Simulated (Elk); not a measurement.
## A series in radius times cutoff on LiPb

All-electron APW+lo DFT of a crystal at fixed atoms; convergence with one numerical setting: free energy less that at the reference value of the setting, and other results at the setting. The results are calculated, by Elk 11.2.3 patched.

Structure of every row (space group R-3m, No. 166):
```
CELL_PARAMETERS angstrom
2.49350 1.43960 2.06270
-2.49350 1.43960 2.06270
0.00000 -2.87920 2.06270
ATOMIC_POSITIONS crystal
Li 0.50000 0.50000 0.50000
Pb 0.00000 0.00000 0.00000
```

Settings of every row: method all-electron APW+lo; functional PBE; relativity scalar; k mesh 9x9x9; filling fermi-dirac; smearing width 0.0544 eV; density cutoff 16 1/bohr; wave l max 10; potential l max 7; inner l max 3; radial mesh scale 2; empty states per atom 8; radial step 4; loop limit 120; potential tolerance 1e-06 hartree; point nuclei yes; added local orbitals none; energy tolerance 1e-05 hartree; reference radius times cutoff 10.

Atom:
| element | start moment (sign of the seed field) | sphere radius (Å) |
| --- | --- | --- |
| Li | 0 | 0.9525 |
| Pb | 0 | 1.4817 |

Limits: convergence sweep; field gradient without spin-orbit coupling on heavy atoms; no gap: field gradients move with the k mesh; no spin-orbit coupling on heavy atoms.

| row | radius times cutoff | energy less reference (meV/atom) |
| --- | --- | --- |
| 1 | 4.5 | 1051 |
| 2 | 5 | 547 |
| 3 | 7 | 26 |
| 4 | 7.5 | ? |
| 5 | 8 | 5 |
| 6 | 10 | 0 |

Question: what energy less reference should row 4 give?

Worked fit of energy less reference. Measure energy less reference from the row at the highest cutoff, 0 meV/atom, and take the logarithm of what remains: 4.5 → 6.96, 5 → 6.30, 7 → 3.26, 8 → 1.61. A straight line through these is ln|rest| = 13.906 − 1.53 × cutoff, so the rest falls by a factor of e every 0.654 ; from 4 rows that is a rough guide, not a law, and the row at the highest cutoff isn't the limit itself. At 7.5  the line gives ln|rest| = 2.431, a rest of 11 meV/atom, and so 0 + 11 = 11 meV/atom.

The calculation gave 11 meV/atom. The fit meets it to the printed digit.

Cost: 6 timed runs behind this (inputs of 2 atoms) took 25 s to 3 min of wall time each (median 45 s), on one thread of Arm Neoverse N1 (where recorded). Launch command of the longest: `OMP_NUM_THREADS=1 elk`. Some hosts were shared with other jobs.
